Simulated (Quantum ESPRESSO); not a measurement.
# TiSe (P6_3/mmc) in Quantum ESPRESSO: notebook

The runs below take TiSe through single point, with PBE+U.

All numbers are computed with Quantum ESPRESSO 7.5; they aren't measurements. Logs are shortened: lines on timing, memory, paths and dates and some standing lists are left out, and cuts for length are marked.

## (1) The structure

Symmetry: P6_3/mmc, No. 194, hexagonal system. The conventional cell has a = 3.559 Å, b = 3.559 Å, c = 6.220 Å, α = 90.00°, β = 90.00°, γ = 120.00°. Se (site symmetry -6m2) is surrounded by 6 Ti at 2.58 Å. Ti (site symmetry -3m) is surrounded by 6 Se at 2.58 Å.

## (2) Single point, PBE+U

File pw.in:

```
&CONTROL
  calculation = 'scf'
  prefix = 'pwscf'
  outdir = './tmp'
  pseudo_dir = './pseudo'
  tprnfor = .true.
  tstress = .true.
  disk_io = 'nowf'
/
&SYSTEM
  ibrav = 0
  nat = 4
  ntyp = 2
  ecutwfc = 55
  ecutrho = 440
  nbnd = 29
  occupations = 'smearing'
  smearing = 'fd'
  degauss = 0.00367493
/
&ELECTRONS
  conv_thr = 8d-10
  electron_maxstep = 120
  mixing_beta = 0.3
/
ATOMIC_SPECIES
Se    78.9710 Se_pbe_v1.uspp.F.UPF
Ti    47.8670 ti_pbe_v1.4.uspp.F.UPF
CELL_PARAMETERS bohr
   6.7255352775    0.0000000000    0.0000000000
  -3.3627676388    5.8244844045    0.0000000000
   0.0000000000    0.0000000000   11.7540964952
ATOMIC_POSITIONS bohr
Se     3.3627676391    1.9414948013    8.8155723714
Se    -0.0000000003    3.8829896032    2.9385241238
Ti     0.0000000000    0.0000000000    5.8770482476
Ti     0.0000000000    0.0000000000    0.0000000000
K_POINTS automatic
9 9 5 0 0 0
HUBBARD {atomic}
U Ti-3d 5.0
```

Potentials or basis: SSSP 1.3 efficiency PBE.

The run is started by

```bash
OMP_NUM_THREADS=1 pw.x -in pw.in > pw.out
```

pw.out:

```text
This program is part of the open-source Quantum ESPRESSO suite
     for quantum simulation of materials; please cite
[... 9 lines left out ...]
     --------------------
     sticks:   dense  smooth     PW     G-vecs:    dense   smooth      PW
     Sum        1369     685    199                71755    25303    4117

     Using Slab Decomposition

     bravais-lattice index     =            0
     lattice parameter (alat)  =       6.7255  a.u.
     unit-cell volume          =     460.4406 (a.u.)^3
     number of atoms/cell      =            4
     number of atomic types    =            2
     number of electrons       =        36.00
     number of Kohn-Sham states=           29
     kinetic-energy cutoff     =      55.0000  Ry
     charge density cutoff     =     440.0000  Ry
     scf convergence threshold =      8.0E-10
     mixing beta               =       0.3000
     number of iterations used =            8  plain     mixing
     Exchange-correlation=  SLA  PW   PBX  PBC
                           (   1   4   3   4   0   0   0)
     Hubbard projectors: atomic
     Hubbard parameters of DFT+U (Dudarev formulation) in eV:
     U(Ti-3d) =  5.0000

     Internal variables: lda_plus_u =T, lda_plus_u_kind = 0

     Internal variables: orbital_resolved =F, hub_pot_fix =F, apply_U = F

     celldm(1)=   6.725535  celldm(2)=   0.000000  celldm(3)=   0.000000
     celldm(4)=   0.000000  celldm(5)=   0.000000  celldm(6)=   0.000000

     crystal axes: (cart. coord. in units of alat)
               a(1) = (   1.000000   0.000000   0.000000 )
               a(2) = (  -0.500000   0.866025   0.000000 )
               a(3) = (   0.000000   0.000000   1.747682 )

     reciprocal axes: (cart. coord. in units 2 pi/alat)
               b(1) = (  1.000000  0.577350 -0.000000 )
               b(2) = (  0.000000  1.154701  0.000000 )
               b(3) = (  0.000000 -0.000000  0.572186 )

     PseudoPot. # 1 for Se read from file:
     Se_pbe_v1.uspp.F.UPF
     Pseudo is Ultrasoft + core correction, Zval =  6.0
     Generated by new atomic code, or converted to UPF format
     Using radial grid of  877 points,  6 beta functions with:
                l(1) =   0
                l(2) =   0
                l(3) =   1
                l(4) =   1
                l(5) =   2
                l(6) =   2
     Q(r) pseudized with  8 coefficients,  rinner =    1.300   1.300   1.300
                                                       1.300   1.300

     PseudoPot. # 2 for Ti read from file:
     ti_pbe_v1.4.uspp.F.UPF
     Pseudo is Ultrasoft + core correction, Zval = 12.0
     Generated by new atomic code, or converted to UPF format
     Using radial grid of  851 points,  6 beta functions with:
                l(1) =   0
                l(2) =   0
                l(3) =   1
                l(4) =   1
                l(5) =   2
                l(6) =   2
     Q(r) pseudized with  6 coefficients,  rinner =    1.000   1.000   1.000
                                                       1.000   1.000

     atomic species   valence    mass     pseudopotential
     Se                6.00    78.97100     Se( 1.00)
     Ti               12.00    47.86700     Ti( 1.00)

     24 Sym. Ops., with inversion, found (12 have fractional translation)

   Cartesian axes

     site n.     atom                  positions (alat units)
         1        Se     tau(   1) = (   0.5000000   0.2886751   1.3107614  )
         2        Se     tau(   2) = (  -0.0000000   0.5773503   0.4369205  )
         3        Ti     tau(   3) = (   0.0000000   0.0000000   0.8738410  )
         4        Ti     tau(   4) = (   0.0000000   0.0000000   0.0000000  )

     number of k points=    36  Fermi-Dirac smearing, width (Ry)=  0.0037
                       cart. coord. in units 2pi/alat
        k(    1) = (   0.0000000   0.0000000   0.0000000), wk =   0.0049383
        k(    2) = (   0.0000000   0.0000000   0.1144373), wk =   0.0098765
        k(    3) = (   0.0000000   0.0000000   0.2288746), wk =   0.0098765
        k(    4) = (   0.0000000   0.1283001   0.0000000), wk =   0.0296296
        k(    5) = (   0.0000000   0.1283001   0.1144373), wk =   0.0592593
        k(    6) = (   0.0000000   0.1283001   0.2288746), wk =   0.0592593
[... 28 lines left out ...]
        k(   35) = (   0.3333333   0.5773503   0.1144373), wk =   0.0197531
        k(   36) = (   0.3333333   0.5773503   0.2288746), wk =   0.0197531

     Dense  grid:    71755 G-vectors     FFT dimensions: (  45,  45,  80)

     Smooth grid:    25303 G-vectors     FFT dimensions: (  32,  32,  60)

     Check: negative core charge=   -0.000002

     Initial potential from superposition of free atoms

     starting charge      33.9998, renormalised to      36.0000

     negative rho (up, down):  2.157E-03 0.000E+00

     STARTING HUBBARD OCCUPATIONS:

     =================== HUBBARD OCCUPATIONS ===================
     ------------------------ ATOM    3 ------------------------
     Tr[ns(  3)] =   1.00000
     eigenvalues:
       0.100  0.100  0.100  0.100  0.100
     eigenvectors (columns):
       1.000  0.000  0.000  0.000  0.000
       0.000  1.000  0.000  0.000  0.000
       0.000  0.000  1.000  0.000  0.000
       0.000  0.000  0.000  1.000  0.000
       0.000  0.000  0.000  0.000  1.000
     occupation matrix ns (before diag.):
       0.100  0.000  0.000  0.000  0.000
       0.000  0.100  0.000  0.000  0.000
       0.000  0.000  0.100  0.000  0.000
       0.000  0.000  0.000  0.100  0.000
       0.000  0.000  0.000  0.000  0.100
     ------------------------ ATOM    4 ------------------------
     Tr[ns(  4)] =   1.00000
     eigenvalues:
       0.100  0.100  0.100  0.100  0.100
     eigenvectors (columns):
       1.000  0.000  0.000  0.000  0.000
       0.000  1.000  0.000  0.000  0.000
       0.000  0.000  1.000  0.000  0.000
       0.000  0.000  0.000  1.000  0.000
       0.000  0.000  0.000  0.000  1.000
     occupation matrix ns (before diag.):
       0.100  0.000  0.000  0.000  0.000
       0.000  0.100  0.000  0.000  0.000
       0.000  0.000  0.100  0.000  0.000
       0.000  0.000  0.000  0.100  0.000
       0.000  0.000  0.000  0.000  0.100

     Number of occupied Hubbard levels =    2.0000

     Atomic wfc used for Hubbard projectors are NOT orthogonalized

     Starting wfcs are   28 randomized atomic wfcs +    1 random wfcs

     Self-consistent Calculation

     iteration #  1     ecut=    55.00 Ry     beta= 0.30
     Davidson diagonalization with overlap
     ethr =  1.00E-02,  avg # of iterations =  4.7

     =================== HUBBARD OCCUPATIONS ===================
     ------------------------ ATOM    3 ------------------------
     Tr[ns(  3)] =   2.45812
     eigenvalues:
       0.209  0.209  0.260  0.260  0.291
     eigenvectors (columns):
       0.000  0.000  0.000 -0.000  1.000
      -0.471  0.240 -0.193 -0.826 -0.000
       0.240  0.471  0.826 -0.193 -0.000
      -0.385 -0.756  0.515 -0.120 -0.000
       0.756 -0.385 -0.120 -0.515 -0.000
     occupation matrix ns (before diag.):
       0.291 -0.000 -0.000 -0.000 -0.000
      -0.000  0.246 -0.000  0.000  0.023
      -0.000 -0.000  0.246  0.023 -0.000
      -0.000  0.000  0.023  0.223  0.000
      -0.000  0.023 -0.000  0.000  0.223
     ------------------------ ATOM    4 ------------------------
     Tr[ns(  4)] =   2.45812
     eigenvalues:
       0.209  0.209  0.260  0.260  0.291
     eigenvectors (columns):
      -0.000 -0.000  0.000  0.000  1.000
       0.389 -0.359 -0.725  0.441 -0.000
      -0.359 -0.389  0.441  0.725 -0.000
      -0.576 -0.624 -0.275 -0.452 -0.000
       0.624 -0.576  0.452 -0.275 -0.000
     occupation matrix ns (before diag.):
       0.291 -0.000 -0.000 -0.000 -0.000
      -0.000  0.246 -0.000  0.000 -0.023
      -0.000 -0.000  0.246 -0.023 -0.000
      -0.000  0.000 -0.023  0.223  0.000
      -0.000 -0.023 -0.000  0.000  0.223

     Number of occupied Hubbard levels =    4.9162

     negative rho (up, down):  2.608E-03 0.000E+00

     total energy              =    -325.01206785 Ry
     estimated scf accuracy    <       0.71113739 Ry

     iteration #  2     ecut=    55.00 Ry     beta= 0.30
     Davidson diagonalization with overlap
     ethr =  1.98E-03,  avg # of iterations =  3.1

     negative rho (up, down):  1.855E-03 0.000E+00

     total energy              =    -325.19953632 Ry
     estimated scf accuracy    <       0.09411608 Ry

     iteration #  3     ecut=    55.00 Ry     beta= 0.30
     Davidson diagonalization with overlap
     ethr =  2.61E-04,  avg # of iterations =  2.2

     negative rho (up, down):  1.072E-03 0.000E+00

     total energy              =    -325.20536674 Ry
     estimated scf accuracy    <       0.02845870 Ry

     iteration #  4     ecut=    55.00 Ry     beta= 0.30
     Davidson diagonalization with overlap
     ethr =  7.91E-05,  avg # of iterations =  2.8

     negative rho (up, down):  1.025E-03 0.000E+00

     total energy              =    -325.20894497 Ry
     estimated scf accuracy    <       0.00166067 Ry
[... 104 lines left out ...]
     negative rho (up, down):  9.819E-04 0.000E+00

     total energy              =    -325.21050810 Ry
     estimated scf accuracy    <       0.00000002 Ry

     iteration # 17     ecut=    55.00 Ry     beta= 0.30
     Davidson diagonalization with overlap
     ethr =  5.14E-11,  avg # of iterations =  3.5

     negative rho (up, down):  9.819E-04 0.000E+00

     total energy              =    -325.21050855 Ry
     estimated scf accuracy    <       0.00000001 Ry

     iteration # 18     ecut=    55.00 Ry     beta= 0.30
     Davidson diagonalization with overlap
     ethr =  3.66E-11,  avg # of iterations =  2.8

     negative rho (up, down):  9.819E-04 0.000E+00

     End of self-consistent calculation

     =================== HUBBARD OCCUPATIONS ===================
     ------------------------ ATOM    3 ------------------------
     Tr[ns(  3)] =   3.18254
     eigenvalues:
       0.242  0.242  0.316  0.395  0.395
     eigenvectors (columns):
       0.000  0.000  1.000 -0.000  0.000
      -0.342  0.194  0.000  0.065 -0.917
       0.194  0.342  0.000  0.917  0.065
      -0.453 -0.800  0.000  0.392  0.028
       0.800 -0.453  0.000  0.028 -0.392
     occupation matrix ns (before diag.):
       0.316 -0.000 -0.000 -0.000 -0.000
      -0.000  0.372 -0.000  0.000  0.055
      -0.000 -0.000  0.372  0.055 -0.000
      -0.000  0.000  0.055  0.266  0.000
      -0.000  0.055 -0.000  0.000  0.266
     ------------------------ ATOM    4 ------------------------
     Tr[ns(  4)] =   3.18254
     eigenvalues:
       0.242  0.242  0.316  0.395  0.395
     eigenvectors (columns):
       0.000 -0.000 -1.000  0.000  0.000
       0.303 -0.250  0.000 -0.502 -0.771
      -0.250 -0.303  0.000 -0.771  0.502
      -0.586 -0.709  0.000  0.329 -0.214
       0.709 -0.586  0.000  0.214  0.329
     occupation matrix ns (before diag.):
       0.316 -0.000 -0.000 -0.000 -0.000
      -0.000  0.372 -0.000  0.000 -0.055
      -0.000 -0.000  0.372 -0.055 -0.000
      -0.000  0.000 -0.055  0.266  0.000
      -0.000 -0.055 -0.000  0.000  0.266

     Number of occupied Hubbard levels =    6.3651

          k = 0.0000 0.0000 0.0000 (  3129 PWs)   bands (ev):

   -44.9024 -44.8806 -21.2136 -21.2136 -21.1908 -21.1908 -21.1676 -20.9437
    -2.6530  -1.2238   5.5720   9.4489   9.4489  10.8490  11.5451  11.5451
    11.8336  12.8005  12.8005  13.4288  13.4288  14.3478  14.3478  15.7794
    16.4292  16.5159  17.4164  17.4164  20.1759

          k = 0.0000 0.0000 0.1144 (  3154 PWs)   bands (ev):

   -44.9006 -44.8830 -21.2114 -21.2114 -21.1930 -21.1930 -21.1461 -20.9650
    -2.5442  -1.4010   5.9542   9.5679   9.5679   9.8611  11.1384  11.1384
    12.4367  12.8956  12.8956  13.6826  13.6826  14.4779  14.4779  15.0658
    17.0734  17.1250  17.1250  17.1448  20.4734

          k = 0.0000 0.0000 0.2289 (  3154 PWs)   bands (ev):

   -44.8956 -44.8889 -21.2057 -21.2057 -21.1986 -21.1986 -21.0899 -21.0208
    -2.2392  -1.8099   6.9683   8.3610   9.9179   9.9179  10.4710  10.4710
    13.1598  13.1598  13.2176  13.5128  13.5128  14.1023  15.3228  15.3228
    16.3458  16.3458  17.8890  18.1816  20.5781

          k = 0.0000 0.1283 0.0000 (  3133 PWs)   bands (ev):

   -44.9015 -44.8801 -21.2245 -21.2160 -21.1999 -21.1928 -21.1643 -20.9424
    -2.5141  -1.1736   5.7551   9.1255   9.4227  10.3377  10.4874  11.0360
    11.9699  13.0850  13.3605  13.5559  13.6175  14.3202  14.5721  15.7746
    16.4572  17.1555  17.2323  17.7529  20.2282

          k = 0.0000 0.1283 0.1144 (  3156 PWs)   bands (ev):
[... 202 lines left out ...]
          k = 0.3333 0.5774 0.0000 (  3198 PWs)   bands (ev):

   -44.8932 -44.8748 -21.2768 -21.2768 -21.2443 -21.2443 -21.1370 -20.9307
    -0.8044  -0.8044   6.6798   7.1831   7.1831   8.4231   8.4231   8.6344
    13.5303  13.5303  13.7211  14.1753  14.1753  14.8868  15.8125  15.8125
    15.8363  15.8363  17.2982  21.0779  21.0779

          k = 0.3333 0.5774 0.1144 (  3210 PWs)   bands (ev):

   -44.8917 -44.8768 -21.2737 -21.2737 -21.2473 -21.2473 -21.1171 -20.9502
    -0.8032  -0.8032   6.8277   7.0883   7.0883   8.3895   8.5705   8.5705
    13.2795  13.2795  13.8305  14.4258  14.4258  14.8112  15.5318  15.5318
    16.2676  16.2676  17.6723  19.7728  19.7728

          k = 0.3333 0.5774 0.2289 (  3174 PWs)   bands (ev):

   -44.8875 -44.8818 -21.2656 -21.2656 -21.2553 -21.2553 -21.0652 -21.0014
    -0.8013  -0.8013   6.9637   6.9637   7.2427   7.8283   8.7859   8.7859
    12.9935  12.9935  14.1298  14.5192  14.7831  14.7831  15.2679  15.2679
    16.9141  16.9141  18.4784  18.4784  18.8027

     the Fermi energy is    13.3626 ev

!    total energy              =    -325.21050870 Ry
     estimated scf accuracy    <          3.1E-10 Ry
     smearing contrib. (-TS)   =      -0.00189327 Ry
     internal energy E=F+TS    =    -325.20861543 Ry

     The total energy is F=E-TS. E is the sum of the following terms:
     one-electron contribution =     -89.54014641 Ry
     hartree contribution      =      60.14410255 Ry
     xc contribution           =     -95.95235355 Ry
     ewald contribution        =    -200.64029459 Ry
     Hubbard energy            =       0.78007657 Ry

     convergence has been achieved in  18 iterations

     negative rho (up, down):  9.819E-04 0.000E+00

     Forces acting on atoms (cartesian axes, Ry/au):

     atom    1 type  1   force =    -0.00000000   -0.00000000   -0.00000000
     atom    2 type  1   force =     0.00000000   -0.00000000    0.00000000
     atom    3 type  2   force =    -0.00000000   -0.00000000    0.00000000
     atom    4 type  2   force =     0.00000000    0.00000000    0.00000000

     Total force =     0.000000     Total SCF correction =     0.000000

     Computing stress (Cartesian axis) and pressure

     negative rho (up, down):  9.819E-04 0.000E+00
          total   stress  (Ry/bohr**3)                   (kbar)     P=      125.70
   0.00057481   0.00000000   0.00000000           84.56        0.00        0.00
   0.00000000   0.00057481   0.00000000            0.00       84.56        0.00
   0.00000000   0.00000000   0.00141392            0.00        0.00      207.99

=------------------------------------------------------------------------------=
   JOB DONE.
=------------------------------------------------------------------------------=
```

Wall time 2.1 min (1 thread of Arm Neoverse V1, shared host); peak memory 0.35 GiB.

What came out:

- Free energy: -4424.7144 eV
- Pressure: 12.6 GPa
- Band gap on the k mesh: none (metal or under the smearing width)

Stress tensor (GPa, compression positive):
```
 8.46  0.00  0.00
 0.00  8.46  0.00
 0.00  0.00 20.80
```

Eigenvalues of the final occupation matrices:
```csv
site,spin,trace,eigenvalues
Ti 3 3d,each,1.59,0.24 0.24 0.32 0.40 0.40
Ti 4 3d,each,1.59,0.24 0.24 0.32 0.40 0.40
```

Caveat: U without spin polarisation on a metal has little footing.

## (3) Single point, PBE+U

Edit pw.in of step 2 so:

```diff
@@ -40,2 +40,2 @@
 HUBBARD {atomic}
-U Ti-3d 5.0
+U Ti-3d 6.0
```

Potentials or basis: SSSP 1.3 efficiency PBE.

The run is started by

```bash
OMP_NUM_THREADS=1 pw.x -in pw.in > pw.out
```

Wall time 2.1 min (1 thread of Arm Neoverse V1, shared host); peak memory 0.35 GiB.

The run converged. Its results:

| Item | Value |
| --- | --- |
| Free energy | -4422.5813 eV |
| Pressure | 14.5 GPa |
| Band gap on the k mesh | none (metal or under the smearing width) |

Stress tensor (GPa, compression positive):
```
11.74  0.00  0.00
 0.00 11.74  0.00
 0.00  0.00 20.02
```

Levels at points of the mesh, in eV from the Fermi level:
| k point | band 14 | band 15 | band 16 | band 17 | band 18 | band 19 | band 20 | band 21 | band 22 | band 23 |
| --- | --- | --- | --- | --- | --- | --- | --- | --- | --- | --- |
| (0.00, 0.00, 0.00) | -2.70 | -2.15 | -1.99 | -1.99 | -0.47 | -0.47 | 0.05 | 0.05 | 1.00 | 1.00 |

Eigenvalues of the final occupation matrices:
```tsv
site	spin	trace	eigenvalues
Ti 3 3d	each	1.57	0.23 0.23 0.35 0.35 0.41
Ti 4 3d	each	1.57	0.23 0.23 0.35 0.35 0.41
```

Caveat: U without spin polarisation on a metal has little footing.

## (4) Single point, PBE+U

Edit pw.in of step 3 so:

```diff
@@ -40,2 +40,2 @@
 HUBBARD {atomic}
-U Ti-3d 6.0
+U Ti-3d 8.0
```

The run is started by

```bash
OMP_NUM_THREADS=1 pw.x -in pw.in > pw.out
```

It took 2.1 min on 1 thread of Arm Neoverse V1, shared host; peak memory 0.35 GiB.

It converged, with:

```
Free energy            : -4418.4448 eV
Pressure               : 18.6 GPa
Band gap on the k mesh : none (metal or under the smearing width)
```

Stress tensor (GPa, compression positive):
```
15.69  0.00  0.00
 0.00 15.69  0.00
 0.00  0.00 24.51
```

Levels at points of the mesh, in eV from the Fermi level:
| k point | band 16 | band 17 | band 18 | band 19 | band 20 | band 21 |
| --- | --- | --- | --- | --- | --- | --- |
| (0.00, 0.00, 0.00) | -2.00 | -1.95 | -0.54 | -0.54 | 0.60 | 0.60 |

Eigenvalues of the final occupation matrices:
```tsv
site	spin	trace	eigenvalues
Ti 3 3d	each	1.54	0.18 0.18 0.39 0.39 0.39
Ti 4 3d	each	1.54	0.18 0.18 0.39 0.39 0.39
```

Caveat: U without spin polarisation on a metal has little footing.

## (5) Overview

| U | gap on the mesh (eV) | pressure (GPa) |
| --- | --- | --- |
| Ti d U = 5 eV | none | 12.6 |
| Ti d U = 6 eV | none | 14.5 |
| Ti d U = 8 eV | none | 18.6 |

Alike in all rows: task single point; level PBE+U; potentials or basis SSSP 1.3 efficiency PBE; no spin polarisation; cell as given; k mesh 9 × 9 × 5; cutoff (eV) 748; smearing fermi-dirac 0.05 eV.

Every run on the cell as given and a fine mesh finds a metal.

Caveats: U without spin polarisation on a metal has little footing.

Absolute energies hang on the potentials; compare differences alone.
